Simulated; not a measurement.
# TaN: a line through an energy map

Aim: follow the energy of TaN (P6_3mc, No. 186; 8 atoms in the cell) along one coordinate, slide along a2, with the other held at slide along a1 = 0.167.

Method: DFT LDA, scalar-relativistic, plane waves, PAW.

7 further runs of the same task are left out: 1 that didn't finish, 6 set aside as unsound or not needed.

### 1 Starting point

It takes space group P6_3mc (No. 186, hexagonal). Conventional cell: a = 3.104 Å, b = 3.104 Å, c = 6.010 Å, α = 90.00°, β = 90.00°, γ = 120.00°. Ta (site symmetry 3m) has 4 N at 1.96 to 2.08 Å as nearest neighbours. Around N (site symmetry 3m) lie 4 Ta at 1.96 to 2.08 Å.

Coordinates:

```cif
data_structure
_symmetry_space_group_name_H-M 'P 1'
_symmetry_Int_Tables_number 1
_cell_length_a 3.1036
_cell_length_b 3.1036
_cell_length_c 6.0100
_cell_angle_alpha 90.000
_cell_angle_beta 90.000
_cell_angle_gamma 120.000
_cell_volume 50.13
loop_
_atom_site_label
_atom_site_type_symbol
_atom_site_fract_x
_atom_site_fract_y
_atom_site_fract_z
_atom_site_occupancy
Ta1 Ta 0.33333 0.66667 0.02975 1
Ta2 Ta 0.66667 0.33333 0.52975 1
N1 N 0.33333 0.66667 0.35525 1
N2 N 0.66667 0.33333 0.85525 1
```

This cell was relaxed beforehand with the same method: volume 12.53 Å³/atom, gap on the mesh none (metal).

### 2 What is varied

Gamma surface: rigid slide across a plane, one fault a cell; the plane is (0 0 1) of the conventional cell, and the faces at the cut hold Ta and N.

The axes are (1) slide along a1: 12 values from 0.000 to 0.917, periodic; (2) slide along a2: 12 values from 0.000 to 0.917, periodic.

Nothing else is relaxed (rigid halves, spacing across the cut fixed). Energies count from the perfect crystal. Points are written as (first, second).

The two vectors of the plane (Å): (-3.104, 0.000, 0.000); (-1.552, -2.688, 0.000).

### 3 Grid point (2/12, 2/12) of the map's two axes

File input.yaml:

```yaml
crystal:
  lattice:
    - [-3.1035877079, 0.0, 0.0]
    - [-1.5517938539, -2.6877857979, 0.0]
    - [-0.775896927, -0.4479642997, 12.0200957435]
  atoms:
    - { symbol: Ta, position: [0.1802291411, 0.1802291411, 0.9186251535] }
    - { symbol: Ta, position: [0.2635624744, 0.2635624744, 0.4186251535] }
    - { symbol: Ta, position: [0.6385624744, 0.6385624744, 0.1686251535] }
    - { symbol: Ta, position: [0.5552291411, 0.5552291411, 0.6686251535] }
    - { symbol: "N", position: [0.3197708589, 0.3197708589, 0.0813748465] }
    - { symbol: "N", position: [0.2364375256, 0.2364375256, 0.5813748465] }
    - { symbol: "N", position: [0.6114375256, 0.6114375256, 0.3313748465] }
    - { symbol: "N", position: [0.5281041922, 0.5281041922, 0.8313748465] }
basis:
  ecutwfc: 520.0
kpoints:
  mp_grid: { grid: [14, 14, 4] }
hamiltonian:
  xc: lda
scf:
  occupations: { method: gaussian, width: 0.15 }
output:
  forces: true
  stress: true
  eigenvalues: true
```

On the command line:

```console
dft run input.yaml --threads 4 --pin off --max-ram 8192MiB --backend cpu --events-out ev --progress --plain --runs-dir out
```

The session goes on with these runs: the other points of the line.

**Question.** What will these runs give? Wanted: for each run, slide along a2; energy; slope; pressure; largest force on an atom.

**Answer**, as computed:

| slide along a2 | step | energy (J/m²) | slope (J/m² per unit fraction) | pressure (GPa) | largest force on an atom (eV/Å) |
| --- | --- | --- | --- | --- | --- |
| 0.000 | – | 0.31 | 1.2 | −1.23 | 1.17 |
| 0.083 | – | 0.47 | 2.7 | −2.11 | 1.52 |
| 0.167 | 3 | 0.77 | 4.3 | −3.26 | 2.15 |
| 0.250 | 4 | 1.15 | 4.8 | −4.33 | 2.65 |
| 0.333 | 5 | 1.50 | 3.3 | −5.07 | 2.96 |
| 0.417 | 6 | 1.65 | 0.0 | −5.33 | 3.06 |
| 0.500 | – | 1.50 | −3.3 | −5.07 | 2.96 |
| 0.583 | – | 1.15 | −4.8 | −4.33 | 2.65 |
| 0.667 | – | 0.77 | −4.3 | −3.26 | 2.15 |
| 0.750 | – | 0.47 | −2.7 | −2.11 | 1.52 |
| 0.833 | – | 0.31 | −1.2 | −1.23 | 1.17 |
| 0.917 | 7 | 0.26 | 0.0 | −0.90 | 1.07 |

Energies count from the perfect crystal. Rows without a step come from runs not printed here or follow by symmetry. Slopes come from the forces (and the stress, where the cell changes), not from differences of energies.

What this shows: The lowest point of the line is at 0.917, 0.26 J/m² from the zero. The highest point computed, at 0.417, lies 1.39 J/m² above the lowest. This is one cut through a surface in two coordinates; the map's lowest point lies off it. The runs treat Ta without spin-orbit coupling.

Timing: 7 of the runs behind this (inputs of 4 to 8 atoms) took 12 s to 11 min of wall time each (median 23 s), on 4 threads of Intel Xeon 6975P-C (Granite Rapids). For example: LDA cell relaxation (4 atoms), 12 s; LDA single point (5 runs, 8 atoms), 13 to 30 s each. The times give a sense of scale, and aren't a controlled comparison. The hosts were shared, and the program was a development build.
